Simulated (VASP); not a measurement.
Crystal: InAs.

```xyz
4
Lattice="4.3114 0.0000 0.0000 -2.1557 3.7338 0.0000 0.0000 0.0000 7.0888" Properties=species:S:1:pos:R:3 pbc="T T T"
In    0.0000    2.4892    0.0042
In    2.1557    1.2446    3.5486
As    0.0000    2.4892    2.6577
As    2.1557    1.2446    6.2021
```

Measurements of this composition are mostly on another form, of space group No. 216.

```yaml
Program: VASP 6.6.1
Task: relaxation of cell and atoms
Functional: PBE
Potentials_or_basis: VASP PAW PBE potentials, release 64 (In, As)
Cutoff: 580 eV
k_mesh: 7 × 7 × 4
Occupations: fermi-dirac, width 0.05 eV
Spin: no spin polarisation
```

At the start: pressure 2.7 GPa; volume 28.53 Å³/atom.

Question: How do energy, volume and symmetry change on relaxing?

Answer: Over 5 steps the energy falls by 11.5 meV/atom and the volume is 29.95 Å³/atom (+5.0 %); space group P6_3mc (No. 186, to 0.05 Å).

The path:
| step | energy change (eV) | largest force (eV/Å) | pressure (GPa) | volume (Å³) |
| --- | --- | --- | --- | --- |
| 1 | 0.0000 | 0.0114 | 2.71 | 114.11 |
| 2 | -0.0384 | 0.0172 | -0.95 | 122.27 |
| 3 | -0.0459 | 0.0098 | 0.01 | 119.80 |
| 4 | -0.0459 | 0.0102 | -0.03 | 119.92 |
| 5 | -0.0459 | 0.0045 | 0.00 | 119.81 |

Final structure:
```
In As
1.0
     4.38302    0.00000    0.00000
    -2.19151    3.79581    0.00000
     0.00000    0.00000    7.20154
In As
2 2
Direct
  0.33333 0.66667 0.00058
  0.66667 0.33333 0.50058
  0.33333 0.66667 0.37492
  0.66667 0.33333 0.87492
```

The PBE cell relaxation behind this (4 atoms in its input) took 54 s of wall time on one MPI rank of Intel Xeon 6975P-C (Granite Rapids). Launch command: `mpirun -np 1 vasp_std > vasp.out`. The host was shared with other jobs, which can slow a run.
